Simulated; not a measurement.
# Two runs on RbLaS$_{2}$

Structure from Materials Project entry mp-9361 (possibly hypothetical), not relaxed further.

First run: DFT, PBE, all-electron LAPW, scalar-relativistic.

Command: `dft run input.yaml --threads 1 --pin off --max-ram 4096MiB --backend cpu --events-out ev --progress --plain --runs-dir out` The run took 78 s on 1 thread of Arm Neoverse V2, with other jobs on the host.

```yaml
crystal:
  lattice:
    - [2.1567480275, 1.2451990543, 7.6590472146]
    - [-2.1567480275, 1.2451990543, 7.6590472146]
    - [0.0, -2.4903981085, 7.6590472146]
  atoms:
    - { symbol: Rb, position: [0.0, 0.0, 0.0] }
    - { symbol: La, position: [0.5, 0.5, 0.5] }
    - { symbol: S, position: [0.76696465, 0.76696465, 0.76696465] }
    - { symbol: S, position: [0.23303535, 0.23303535, 0.23303535] }
kpoints:
  mp_grid: { grid: [7, 7, 7] }
  band_path:
    path:
      - [0.0, 0.0, 0.0]
      - [0.5, 0.5, 0.5]
      - [0.8157120793, 0.1842879207, 0.5]
      - [0.5, -0.1842879207, 0.1842879207]
      - [0.5, 0.0, 0.0]
      - [0.0, 0.0, 0.0]
      - [0.3421439603, -0.3421439603, 0.0]
      - [0.6578560397, 0.0, 0.3421439603]
      - [0.5, 0.0, 0.5]
    npoints: 14
scf:
  occupations: { method: fermi_dirac, width: 0.02 }
hamiltonian:
  xc: pbe
  pseudopotentials: { kind: all_electron, lapw: { basis_error: 0.001 } }
output:
  forces: true
  stress: true
  eigenvalues: true
  populations: true
  dos: { projected: true, de: 0.2, e_range: [-14, 8] }
```

Result: converged; pressure 0.31 GPa; largest force 0.035 eV/Å; gap on the k mesh 2.69 eV (the mesh can miss the band edges); 10 SCF iterations.

No spin–orbit coupling, which matters for the heavy atoms here.

A second input differs as follows:

```diff
@@ -5,5 +5,5 @@
     - [0.0, -2.4903981085, 7.6590472146]
   atoms:
-    - { symbol: Rb, position: [0.0, 0.0, 0.0] }
+    - { symbol: Rb, position: [0.0, 0.0, 0.0], spin: 2.0 }
     - { symbol: La, position: [0.5, 0.5, 0.5] }
     - { symbol: S, position: [0.76696465, 0.76696465, 0.76696465] }
@@ -25,4 +25,5 @@
 scf:
   occupations: { method: fermi_dirac, width: 0.02 }
+  max_iter: 50
 hamiltonian:
   xc: pbe
@@ -33,4 +34,3 @@
   eigenvalues: true
   populations: true
-  dos: { projected: true, de: 0.2, e_range: [-14, 8] }
```

Question: What is wrong with it, and what does the program do?

Answer: The fault is a moment without spin polarisation. The run refused before any iteration. The log ends:
```
Error: inconsistent input (magnetization.spin_polarized): false but per-atom `spin:`, `per_species`, `initial_magnetization`, `magnetic_field`, or `spin_locking` is set
```
